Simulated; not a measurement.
All cells below were computed with r2SCAN (plane-wave PAW, no spin polarisation, atoms fixed as given).

Question: Rank them by band gap on the k mesh, smallest first (a metal counts as zero).
A.
Na2Te (500 eV, 6×6×6 mesh on the cell that ran, as a rule the primitive one, gaussian 0.1589 eV)
Space group Fm-3m (No. 225). a = 7.282 Å, b = 7.282 Å, c = 7.282 Å, α = 90.00°, β = 90.00°, γ = 90.00°
```json
{"atom": "Na", "site": "8c", "symmetry": "-43m", "x": "0.2500", "y": "0.7500", "z": "0.7500"}
{"atom": "Te", "site": "4a", "symmetry": "m-3m", "x": "0.0000", "y": "0.0000", "z": "0.0000"}
```
B.
AlTlF4 (500 eV, 7×7×4 mesh on the cell that ran, as a rule the primitive one, fermi-dirac 0.0444 eV)
```cif
data_structure
_symmetry_space_group_name_H-M 'P4/mmm'
_symmetry_Int_Tables_number 123
_cell_length_a 3.6471
_cell_length_b 3.6471
_cell_length_c 6.4355
_cell_angle_alpha 90.000
_cell_angle_beta 90.000
_cell_angle_gamma 90.000
_cell_volume 85.60
loop_
_atom_site_label
_atom_site_type_symbol
_atom_site_symmetry_multiplicity
_atom_site_Wyckoff_symbol
_atom_site_fract_x
_atom_site_fract_y
_atom_site_fract_z
_atom_site_occupancy
Tl1 Tl 1 a 0.00000 0.00000 0.00000 1
Al1 Al 1 d 0.50000 0.50000 0.50000 1
F1 F 2 e 0.50000 0.00000 0.50000 1
F2 F 2 h 0.50000 0.50000 0.21500 1
```
C.
LiPb (500 eV, 10×10×10 mesh on the cell that ran, as a rule the primitive one, fermi-dirac 0.1 eV)
Space group Pm-3m (No. 221). a = 3.484 Å, b = 3.484 Å, c = 3.484 Å, α = 90.00°, β = 90.00°, γ = 90.00°
```csv
atom,site,symmetry,x,y,z
Li,1a,m-3m,0.0000,0.0000,0.0000
Pb,1b,m-3m,0.5000,0.5000,0.5000
```

Answer: C (metal), A (2.66 eV), B (4.79 eV).

Origins: Na2Te, a database entry at a rescaled volume; LiPb, a known structure type with other elements, at an estimated volume; AlTlF4, a database entry at a rescaled volume. Caveats for one or more cells: no spin-orbit coupling, which can shift this gap by tenths of an eV; wide smearing.

Run times: 3 timed runs behind this (inputs of 2 to 6 atoms) needed 9.3 to 83 s of wall time each, on one thread (processor not recorded). The program was a development build.
